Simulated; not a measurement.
Calculated gradients around a point defect for Na2S with an Na vacancy

Defect: an Na vacancy, cell charge -1, 23 atoms; a supercell of Na2S (antifluorite type, Fm-3m) built from a Materials Project structure (computed, not necessarily an observed phase), with the ions relaxed around the defect (PBE).

Space group F-43m (No. 216); a = 12.9966 Å.

```
site  Wyckoff  site symmetry       x       y       z
 Na1      24g           2.mm  0.7500  0.0022  0.7500
 Na7       4b           -43m  0.0000  0.5000  0.0000
 Na8       4d           -43m  0.7500  0.7500  0.7500
 Na9      24f           2.mm  0.0000  0.7659  0.0000
Na15       4c           -43m  0.2500  0.2500  0.2500
 S16      16e            .3m  0.3710  0.1290  0.3710
 S19      16e            .3m  0.8747  0.8747  0.6253
```

One atom of each set is listed; the run and its k-mesh use a cell of 23 atoms with edges of 9.19, 9.19, 9.19 Å.

The vacancy sits at fractional position (0.5000, 0.0000, 0.5000).

All values are calculated (DFT, PBE, plane waves and PAW, scalar-relativistic, 420 eV cutoff, Γ-centred 3×3×3 k-points, Fermi–Dirac smearing 0.01 eV, cell charge -1), not measured.

C_Q = eQV_zz/h, which is 24.18 MHz for Q = 1 b and V_zz = 10²¹ V/m²; η = (V_xx − V_yy)/V_zz.

Moments used: Q(33S) = -69.40 mb; Q(23Na) = 104.0 mb.

Question: What gradients do the nuclei at and around the defect feel?

Answer: The run is not spin-polarised.

```csv
site,atoms alike,distance (Å),V_zz (10²¹ V/m²),η,C_Q (MHz)
S16,4,2.90,-1.90,0.00,3.18
Na9,6,3.04,-0.73,0.94,-1.84
Na1,6,4.60,0.20,0.44,0.497
S19,4,5.39,-0.35,0.00,0.585
Na8,1,5.63,0.00,–,0
Na15,1,5.63,0.00,–,0
Na7,1,6.50,0.00,–,0
```

In the pure host every site is cubic and has no gradient, so all of these come from the defect and its images.

The defect repeats with the cell of 23 atoms, so it feels its images. Na1, S19, Na8, Na15 and Na7 lie about as near to a second image as to the first, so V_zz and η there (zeros too) aren't those beside a lone defect. A uniform background compensates the cell's charge. Where η is near 1 the sign of V_zz means little.

The relaxation (4 steps) took 81 s of wall time (81 s of CPU time) and 0.84 GiB at its peak, on 1 thread of Arm Neoverse V1 (aarch64; 8 cores open to the job, memory cap 3.0 GiB, no GPU), a shared host with a load of 0.2 a core.
